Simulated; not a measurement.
The system is YTe.

```xyz
2
Lattice="0.0000 3.0400 3.0400 3.0400 0.0000 3.0400 3.0400 3.0400 0.0000" Properties=species:S:1:pos:R:3 pbc="T T T"
Te    0.0000    0.0000    0.0000
Y     3.0400    3.0400    3.0400
```

| Property | Result |
| --- | --- |
| Program | unnamed code |
| Task | relaxation of cell and atoms |
| Functional | r2SCAN |
| Dispersion | D3(BJ) |
| Potentials or basis | built-in PAW |
| Cutoff | 500 eV (not typed: the program's choice for these potentials) |
| k mesh | 8 × 8 × 8 |
| Occupations | fermi-dirac, width 0.05 eV |
| Spin | no spin polarisation |

At the start: volume 28.09 Å³/atom.

How do energy, volume and symmetry change on relaxing?

It ends after 5 steps and the volume is 28.81 Å³/atom (+2.5 %); space group Fm-3m (No. 225, to 0.05 Å).

Step by step:
| step | energy change (eV) | largest force (eV/Å) | volume (Å³) |
| --- | --- | --- | --- |
| 1 | 0.0000 | 0.0000 | 56.19 |
| 2 | 0.0004 | 0.0000 | 59.09 |
| 3 | -0.0076 | 0.0000 | 57.67 |
| 4 | -0.0076 | 0.0000 | 57.61 |
| 5 | -0.0079 | 0.0000 | 57.61 |

Final structure:
```
Te Y
1.0
     0.00000    3.06544    3.06544
     3.06544    0.00000    3.06544
     3.06544    3.06544    0.00000
Te Y
1 1
Direct
  0.00000 0.00000 0.00000
  0.50000 0.50000 0.50000
```

Caveat: the plane-wave basis is chosen anew once the cell has moved, so the energies of steps on either side of that aren't comparable; pairwise dispersion overbinds metals, which lowers pressure and volume; the PAW data sets come from PBE, with cores solved anew for the run's functional, which leaves a small shift of forces and pressure; the dispersion damping was fitted for another functional or another form of the correction.

The r2SCAN+D3(BJ) cell relaxation behind this (2 atoms in its input) took 19 s on 2 threads of Arm Neoverse V1, with a peak memory of 0.5 GiB. Launch command: `dft run input.yaml --threads 2 --pin off --max-ram 5632MiB --backend cpu --events-out ev --progress --plain --runs-dir out`. The host was shared with other jobs. The program was a development build.
